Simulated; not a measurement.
# Ti2O: stress in a strained cell, part 2 of 2

Aim: deform Ti2O (equal xx and yy strain of +1 %) and compute stress, forces and field gradients with LAPW, PAW and all-electron datasets made for the crystal.

DFT PBEsol; a database cell (COD). «Crystal datasets» are all-electron PAW datasets made for this crystal. Earlier steps stand in the parts before.

**5. Datasets made for this crystal**

Input file input.yaml:

```yaml
crystal:
  lattice:
    - [2.948592004, 0.0, 0.0]
    - [-1.474296002, 2.5535555809, 0.0]
    - [0.0, 0.0, 4.713]
  atoms:
    - { symbol: Ti, position: [0.6666666667, 0.3333333333, 0.27874] }
    - { symbol: Ti, position: [0.3333333333, 0.6666666667, 0.72126] }
    - { symbol: O, position: [0.0, 0.0, 0.0] }
kpoints:
  mp_grid: { grid: [13, 13, 7] }
scf:
  occupations: { method: fermi_dirac, width: 0.05 }
hamiltonian:
  xc: pbesol
  pseudopotentials: { kind: all_electron, datasets: crystal }
output:
  forces: true
  stress: true
  eigenvalues: true
  efg: { contact_densities: true }
```

The run is started by

```sh
$ dft run input.yaml --threads 1 --pin off --max-ram 4096MiB --backend cpu --events-out ev --progress --plain --runs-dir out
```

Log:

```text
hamiltonian.pseudopotentials.datasets: crystal makes datasets for this crystal and solves the spheres of its atoms anew in each pass: cutoff 380.0 eV, the density's 1520.0 eV; for an error of 0.50 meV an atom under PBE, 1.5 meV for the cell; an energy difference from a run of another recipe may be off by several times the error for the cell, under r2SCAN by more, where some 0.1 meV an atom stays at smaller errors; O in spheres of 1.000 Å, 6 of its electrons in bands; Ti in spheres of 1.143 Å, 12 of its electrons in bands
band count auto-derived: 25 (N_el = 30.0; filled up to band 15; 19 by the electrons, moments and atoms)
Engine: dft
Pseudopotentials: kind: all_electron
Pseudopotential: Ti, paw, valence charge 12, recommended cutoff 380 eV (normal), Koelling and Harmon's equation, gaussian nucleus
Pseudopotential: O, paw, valence charge 6, recommended cutoff 380 eV (normal), Koelling and Harmon's equation, gaussian nucleus
Functional definition: PBEsol
  exchange = pbesol_x
  correlation = pbesol_c
Crystal: 3 atoms, lattice volume = 35.486 Å³
Basis set: ecut = 380 eV, 603 PW (Γ), exchange–correlation on 40×40×60 points (8 copies of the dense FFT grid, shifted against one another)
Bands: 25, of which v1, the nominal top of the filled ones, is band 15 counted from 1 (14 counted from 0)
Symmetry: 12 space group operations
Space group: P-3m1 (ITA 164), of the structure as read, at distance tolerance 3.3e-5 Å
k-points: 126 of 1183
Non-local potential: Ti, projectors of the file, l = 0: 2, l = 1: 2, l = 2: 2
Non-local potential: O, projectors of the file, l = 0: 1, l = 1: 2
PAW form: soft (Blöchl's): semilocal exchange-correlation on the pseudo side does not see the compensation charge
PAW one-centre angular grid: Ti, 590 points (default); XC on its mesh's 1889 points in the sphere
PAW one-centre angular grid: O, 110 points (default); XC on its mesh's 1945 points in the sphere
Initial density: superposition of atomic densities (neutral atoms: chi_scale 0, normalization atom)
Initial wavefunctions: pseudopotential atomic-orbital guess
Functional: x = pbesol(κ = 0.804, μ = 0.12345679012345678), c = pbesol(β = 0.046)
iter 1 solved again at ethr=1.76e-2 eV; its pass at ethr=1.00e-1 eV (dr2=5.27e0 eV) is discarded
SCF iter   1: F=—  HF=-48461.392196 eV  |F-HF|=—  |Δ(HF+E_count)|=         —  Δρ=1.20e-1  dr2=5.30e0  ethr=1.76e-2  ⟨swp⟩=2.0  Hψ=15909  notcnv=0
preconditioner: auto → none  [metal: Δε(μ)=0.047 eV  Ē_g=11.309 eV  σ=0.050 eV  W_gap=0.23  n_scr=8 (ndim 8)  ℏωp=23.3 eV  f_vac=0.000  D(μ)=0.74/eV (n_scr^D=2)  sad-step TF]
SCF iter   2: F=—  HF=-48460.260916 eV  |F-HF|=—  |Δ(HF+E_count)|=    1.13e0  Δρ=4.02e-2  dr2=8.44e-1  ethr=1.76e-2  ⟨swp⟩=2.9  Hψ=6667  notcnv=0
SCF iter   3: F=—  HF=-48460.131944 eV  |F-HF|=—  |Δ(HF+E_count)|=   1.29e-1  Δρ=3.07e-2  dr2=4.99e-1  ethr=2.81e-3  ⟨swp⟩=3.8  Hψ=8210  notcnv=0  defer=16
iter 4 solved again at ethr=1.34e-4 eV; its pass at ethr=1.66e-3 eV (dr2=4.01e-2 eV) is discarded
SCF iter   4: F=—  HF=-48460.028978 eV  |F-HF|=—  |Δ(HF+E_count)|=   1.03e-1  Δρ=1.30e-2  dr2=4.01e-2  ethr=1.34e-4  ⟨swp⟩=2.0  Hψ=13770  notcnv=0  defer=1
SCF iter   5: F=—  HF=-48460.031449 eV  |F-HF|=—  |Δ(HF+E_count)|=   2.47e-3  Δρ=3.35e-3  dr2=1.87e-3  ethr=1.34e-4  ⟨swp⟩=2.8  Hψ=6407  notcnv=0  defer=9
SCF iter   6: F=—  HF=-48460.033504 eV  |F-HF|=—  |Δ(HF+E_count)|=   2.06e-3  Δρ=8.89e-4  dr2=2.18e-4  ethr=6.23e-6  ⟨swp⟩=3.0  Hψ=7295  notcnv=0  defer=1
SCF iter   7: F=—  HF=-48460.033463 eV  |F-HF|=—  |Δ(HF+E_count)|=   4.04e-5  Δρ=1.95e-4  dr2=1.34e-5  ethr=7.27e-7  ⟨swp⟩=3.0  Hψ=7454  notcnv=0
SCF iter   8: F=—  HF=-48460.033457 eV  |F-HF|=—  |Δ(HF+E_count)|=   6.22e-6  Δρ=5.32e-5  dr2=7.27e-7  ethr=4.47e-8  ⟨swp⟩=3.0  Hψ=5434  notcnv=0
SCF iter   9: F=-48460.033457 eV  HF=-48460.033457 eV  |F-HF|=1.39e-9  |Δ(HF+E_count)|=   1.43e-8  Δρ=7.69e-6  dr2=6.83e-9  ethr=2.42e-9  ⟨swp⟩=3.0  Hψ=5769  notcnv=0
SCF 1 converged in 9 iterations: F = -48460.033457 eV  dr2 = 6.83e-9
  Residual-converged pass: ⟨swp⟩=4.0  Hψ=7260  notcnv=0  max |occ|·‖R‖ = 6.4e-6 eV (tolerance 6.5e-6 eV)  dr2=6.28e-9  dr2_onsite=6.57e-9  max |Δocc| = 2.2e-9
SCF converged after 9 iterations
Free energy (F): -48460.033457 eV
Harris-Foulkes:  -48460.033457 eV  (|F-HF|=1.39e-9)
Internal energy: -48460.026207 eV  (E = F + TS)
E sigma→0 (E₀):  -48460.029832 eV
Entropy (-TS):   -0.007250 eV (-2.417 meV/atom)
Past the cutoff: the bands carry plane waves up to 1.75 times it, of which those up to 1.5 times it add -0.000184 eV an atom, each by itself; the spheres take 0.000117 eV an atom off the energy for waves past 1.75 times it
By the cutoff:   a pressure is off by up to 0.006 GPa (1.2 times the spheres' own share and the shells' term, over an atom's volume, and 0.004 GPa: a bound that held against runs at twice the plane waves)
Past the cutoffs: a stress includes 0.0019 GPa for waves and charges beyond them, in addition to the slope of what the spheres take
In the spheres:  the bands' charges fall short by 8.7e-7 e at most (sound up to 1e-3)
Fermi energy:    16.085542 eV
--- Per-component energies (eV) ---
  The terms above E_closure are by the made datasets' own strengths, without shells solved beside the bands.
--- Forces (eV/Å), atoms counted from 1 ---
  atom   1  Ti    -0.00000000     0.00000000    -1.37171647
  atom   2  Ti     0.00000000    -0.00000000     1.37171647
  atom   3  O      0.00000000     0.00000000     0.00000000
  max |Σ_I F_I| component: 1.85e-17 eV/Å
--- Stress (GPa, compression-positive) ---
       -2.031494      -0.000000       0.000000
        0.000000      -2.031494       0.000000
        0.000000       0.000000       5.270380
  P = ⅓ Tr σ = 0.4025 GPa (4.025 kbar)
--- PAW observables at the nuclei: V_zz in 10²¹ V/m², potentials from the cell's mean, atoms counted from 1 ---
  atom   1  Ti V_zz =    -0.820680   η = 0.0000   by run symmetry: allowed
            electrostatic potential = -2531.727693 V   contact ρ = 56687.840546 e/Å³
  atom   2  Ti V_zz =    -0.820680   η = 0.0000   by run symmetry: allowed
            electrostatic potential = -2531.727693 V   contact ρ = 56687.840546 e/Å³
  atom   3  O  V_zz =    -0.778479   η = 0.0000   by run symmetry: allowed
            electrostatic potential = -626.221869 V   contact ρ = 2143.686495 e/Å³
--- Band table (eV; the first three rows and the last of 126) ---
  k-point 0: bands = ["-40.8638", "-40.6865", "-17.6868", "-16.9535", "-16.9535", "-16.8269", "-16.8269", "-16.8262", "-4.8290", "8.5266", "10.3278", "10.3278", "12.3386", "15.6576", "16.4454", "16.4711", "16.4711", "16.9685", "16.9685", "17.3606", "17.3606", "20.1637"]
  k-point 1: bands = ["-40.8587", "-40.6918", "-17.6504", "-16.9510", "-16.9510", "-16.8676", "-16.8293", "-16.8293", "-4.8150", "8.4204", "10.3093", "10.3093", "12.5897", "15.4270", "16.4562", "16.4562", "16.7067", "16.9222", "16.9222", "17.6070", "17.6070", "19.9682"]
  k-point 2: bands = ["-40.8458", "-40.7051", "-17.5499", "-16.9790", "-16.9450", "-16.9450", "-16.8354", "-16.8354", "-4.7836", "8.2078", "10.2689", "10.2689", "13.2085", "15.0473", "16.2751", "16.2751", "17.1272", "17.2722", "17.2722", "17.9427", "17.9427", "19.4433"]
  k-point 125: bands = ["-40.6968", "-40.6855", "-17.4458", "-17.4425", "-17.3210", "-17.1903", "-16.9310", "-16.9130", "-4.2851", "8.4353", "8.7623", "9.2802", "14.4318", "15.1564", "15.1861", "17.2795", "17.4187", "17.8601", "18.7648", "18.8522", "19.1576", "19.5793"]
```

It took 42 s on 1 thread of Intel Xeon Platinum 8259CL at 2.50GHz (Skylake/Cascade Lake), shared host; peak memory 0.73 GiB.

Read from it: pressure 0.40 GPa; no gap; largest force 1.372 eV/Å; Vzz Ti1 -0.82 (η = 0.00), O3 -0.78 (η = 0.00) (10²¹ V/m²).

**6. Side by side**

Stress (GPa, compression positive):

```csv
method,xx,yy,zz,yz,xz,xy
LAPW,-2.03,-2.03,5.27,0.00,0.00,0.00
PAW,-2.04,-2.04,5.29,0.00,0.00,0.00
crystal datasets,-2.03,-2.03,5.27,0.00,0.00,0.00
```

Forces (eV/Å):

```
atom  LAPW x  LAPW y  LAPW z  PAW x  PAW y   PAW z  crystal datasets x  crystal datasets y  crystal datasets z
 Ti1   0.000   0.000  -1.372  0.000  0.000  -1.370               0.000               0.000              -1.372
 Ti2   0.000   0.000   1.372  0.000  0.000   1.370               0.000               0.000               1.372
  O3   0.000   0.000   0.000  0.000  0.000   0.000               0.000               0.000               0.000
```

```
          method  pressure (GPa)  largest force (eV/Å)  Vzz Ti1 (10²¹ V/m²)  Vzz O3 (10²¹ V/m²)  SCF cycles, by the record's count
            LAPW            0.40                 1.372                    –                   –                                 11
             PAW            0.40                 1.370                -0.85               -0.79                                  6
crystal datasets            0.40                 1.372                -0.82               -0.78                                  9
```

**7. Outcome**

What follows sums up all 2 parts.

| quantity | value |
| --- | --- |
| pressure | LAPW 0.40, PAW 0.40, crystal datasets 0.40 GPa |
| largest shear or deviatoric stress (LAPW) | 4.87 GPa |

**Reading.** The largest part of the stress beyond the pressure is 4.87 GPa in size, in the zz component; the atoms are carried along and not relaxed. No run of the undeformed cell stands beside it, so pressure and stress hold what the given cell had before the change, as far as its symmetry allows. PAW: stress within 0.03 GPa of LAPW, forces within 2 meV/Å. Crystal datasets: stress within 0.01 GPa of LAPW, forces within 1 meV/Å.
